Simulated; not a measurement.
**ZrO$_{2}$: from supercell energies to defect levels (Co on the Zr site)**

Level of theory: DFT PBE, scalar-relativistic, plane waves, PAW. Run with 420 eV cutoff, 2×2×2 k-mesh, Gaussian smearing of 0.01 eV, collinear spin.

Host crystal, relaxed:

```cif
data_structure
_symmetry_space_group_name_H-M 'P 1'
_symmetry_Int_Tables_number 1
_cell_length_a 3.6174
_cell_length_b 3.6174
_cell_length_c 3.6174
_cell_angle_alpha 60.000
_cell_angle_beta 60.000
_cell_angle_gamma 60.000
_cell_volume 33.47
loop_
_atom_site_label
_atom_site_type_symbol
_atom_site_fract_x
_atom_site_fract_y
_atom_site_fract_z
_atom_site_occupancy
Zr1 Zr 0.00000 0.00000 0.00000 1
O1 O 0.25000 0.25000 0.25000 1
O2 O 0.75000 0.75000 0.75000 1
```

The Co on the Zr site was set at (0.000, 0.000, 0.000) of the host cell, in a supercell of 24 sites (268 Å³), relaxed at fixed cell in each charge q, from a start with the atoms near it displaced at random. The host's Kohn–Sham gap is 3.32 eV and its static dielectric constant 48.3 (mean). For each charge: the supercell's free energy over the neutral one with q electrons exchanged at the valence band top, F(q) − F(0) + qE_v; the image-charge term; and the term that aligns the potential far from the defect with the host's.

```csv
q,F(q) − F(0) + qE_v (eV),image charge (eV),alignment (eV)
+1,0.951,0.067,-0.665
0,0.000,0.000,0.000
-1,-0.099,0.067,0.639
```

Question: Add the terms and find the levels between neighbouring charges, ε(q/q′) = [A(q′) − A(q)]/(q − q′), with and without the two corrections.

Answer: A(q): 0.353 eV for +1, 0.000 eV for 0, 0.607 eV for -1.
| level | corrected (eV over E_v) | uncorrected (eV) |
| --- | --- | --- |
| (+1/0) | -0.35 | -0.95 |
| (0/-1) | 0.61 | -0.10 |

As a check, a point charge in a simple cubic cell of this volume has q²αe²/(2εL) = 0.066 q² eV (e² = 14.40 eV Å, α = 2.837, L = 6.45 Å); the shape of the real cell can change it somewhat. The term grows as q², so it pushes donor levels down and acceptor levels up. The program doubts the alignment for q = +1, -1, so levels beside it are uncertain by about that term.

Question: Which of these charges is lowest with the Fermi level at the valence band top, at mid-gap and at the conduction band bottom?

Answer: The line A(q) + qE_F that lies lowest gives the charge: 0 at E_F = 0.00 eV, -1 at E_F = 1.66 eV, -1 at E_F = 3.32 eV. (+1/0) falls outside this Kohn–Sham gap, so the change of charge isn't reached within it; the real gap is usually wider and may hold a localised level, while a level that comes from a carrier in the host's bands only marks the band edge and moves with it. In charge +1 the cell has partly filled levels, from a carrier spread over the host's bands, a defect level that the small cell broadens into a band, or a degenerate defect level, so the levels beside it are doubtful. In charge +1 the extra carrier may sit in the host's bands, sampled away from their edge; a term of -0.35 eV would put the level beside it at that edge (it also undoes corrections that don't apply to a spread carrier) and isn't included above. Without the alignment that the program doubts, the level (0/-1) would lie at -0.03 eV, outside the gap, so these runs don't decide whether the defect changes charge there. Charges beyond those computed could lie lower near the band edges.

Question: The neutral defect forms at 8.57 eV with atoms taken from and returned to the elements. What are the formation energies at those three Fermi levels, and what share of sites would hold the defect at 1200 K with E_F at mid-gap, if the host still stood at that temperature?

Answer: E_f = E_f(0) + A(q) + qE_F = 8.57, 7.52, 5.86 eV. In the dilute limit the share is exp(−E_f/k_BT) = exp(−7.518/0.1034) = 2.7×10⁻³², leaving out degeneracy and vibrational entropy. Both elements stand at their elemental potentials, a limit that the host or competing compounds often put out of reach. The small cell and the narrow Kohn–Sham gap leave errors of tenths of an eV or more, which change the share by orders of magnitude.

This fluorite-type form isn't the usual stable structure of the compound.

Time and hardware: 7 of the runs behind this (inputs of 2 to 24 atoms) took 0.93 s to 2.8 min of wall time each (median 45 s), on 1 to 4 threads of Arm Neoverse V1 or Intel Xeon 6975P-C (Granite Rapids), where recorded. For example: PBE single point, 0.93 s on 4 threads; PBE relaxation (3 runs), 2.5 to 2.8 min each on 4 threads. Launch command of the longest: `dft run input.yaml --threads 4 --pin off --max-ram 10240MiB --backend cpu --events-out ev --progress --plain --runs-dir out`. This isn't a like-for-like benchmark. Some machines were shared with other jobs. The program was a development build.
